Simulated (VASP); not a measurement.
The system is KFeF3.

```
Fe K F
1.0
     4.11980    0.00000    0.00000
     0.00000    4.11980    0.00000
     0.00000    0.00000    4.11980
Fe K F
1 1 3
Direct
  0.00000 0.00000 0.00000
  0.50000 0.50000 0.50000
  0.00000 0.00000 0.50000
  0.00000 0.50000 0.00000
  0.50000 0.00000 0.00000
```

| Property | Result |
| --- | --- |
| Program | VASP 6.6.1 |
| Task | relaxation of cell and atoms |
| Functional | PBEsol |
| Potentials or basis | VASP PAW PBE potentials, release 64 (Fe, K_sv, F) |
| Cutoff | 600 eV |
| k mesh | 7 × 7 × 7 |
| Occupations | fermi-dirac, width 0.05 eV |
| Spin | collinear spin, ferromagnetic start |
| Starting moments | [3.0, 0.0, 0.0, 0.0, 0.0] μB |

At the start: pressure -2.0 GPa; volume 13.98 Å³/atom.

Where does the relaxation end?

Over 3 steps the energy falls by 2.3 meV/atom and the volume is 13.62 Å³/atom (-2.6 %); space group Pm-3m (No. 221, to 0.05 Å); moment 4.00 μB per cell.

Step by step:
| step | energy change (eV) | largest force (eV/Å) | pressure (GPa) | volume (Å³) |
| --- | --- | --- | --- | --- |
| 1 | 0.0000 | 0.0000 | -1.96 | 69.92 |
| 2 | -0.0115 | 0.0000 | -0.13 | 68.20 |
| 3 | -0.0115 | 0.0000 | 0.00 | 68.09 |

Final structure:
```
Fe K F
1.0
     4.08353    0.00000    0.00000
     0.00000    4.08353    0.00000
     0.00000    0.00000    4.08353
Fe K F
1 1 3
Direct
  0.00000 0.00000 0.00000
  0.50000 0.50000 0.50000
  0.00000 0.00000 0.50000
  0.00000 0.50000 0.00000
  0.50000 0.00000 0.00000
```

Caveat: the PAW data sets were made with another functional, which shifts forces and pressure a little; a cell with one magnetic atom can't hold antiferromagnetic order, which such compounds often take.

Run time: the PBEsol cell relaxation behind this (5 atoms in its input) needed 2.8 min (wall time) on one MPI rank of Intel Xeon 6975P-C (Granite Rapids). Command: `mpirun -np 1 vasp_std > vasp.out`. The host was shared with other jobs, which can slow a run.
